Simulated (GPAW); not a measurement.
## AlRh in GPAW: the effect of target pressure

Crystal: AlRh.

```
Rh Al
1.0
     2.97732    0.00000    0.00000
     0.00000    2.97732    0.00000
     0.00000    0.00000    2.97732
Rh Al
1 1
Direct
  0.50000 0.50000 0.50000
  0.00000 0.00000 0.00000
```

The cell comes from a database or a generator and needn't be the stable form of this composition.

Alike in all runs:

| Property | Result |
| --- | --- |
| Program | GPAW 26.7.0 |
| Task | relaxation of cell and atoms |
| Functional | PBEsol |
| Potentials or basis | PAW data sets generated in the run's folder for this functional |
| Cutoff | 600 eV |
| Basis | pw |
| k mesh | 9 × 9 × 9 |
| Occupations | fermi-dirac, width 0.05 eV |
| Spin | no spin polarisation |

Each run relaxes the cell or the atoms first.

| target pressure | target pressure | relaxed volume (Å³/atom) |
| --- | --- | --- |
| 0 GPa | - | 13.24 |
| 2 GPa | 2 GPa | 13.12 |
| 5 GPa | 5 GPa | 12.94 |
| 10 GPa | 10 GPa | ? |
| 20 GPa | 20 GPa | 12.23 |
| 30 GPa | 30 GPa | 11.85 |

Question: What does the run with target pressure 10 GPa give?

Answer: Relaxed volume 12.68 Å³/atom.

Worked out: In Murnaghan's law V^(-B') rises as a straight line in P. The other rows fit best with B' = 4.5, V0 = 13.24 Å³/atom and B0 = 209 GPa, which gives 12.68 Å³/atom at 10 GPa, against the run's 12.68.

Caveats: the real-space grid changes only in steps as the cell moves.

Run times: 6 timed runs behind this (PBEsol cell relaxation; inputs of 2 atoms) took 30 to 44 s of wall time each (median 36 s), on one thread of Arm Neoverse V2. The hosts were shared, so the times are rough.
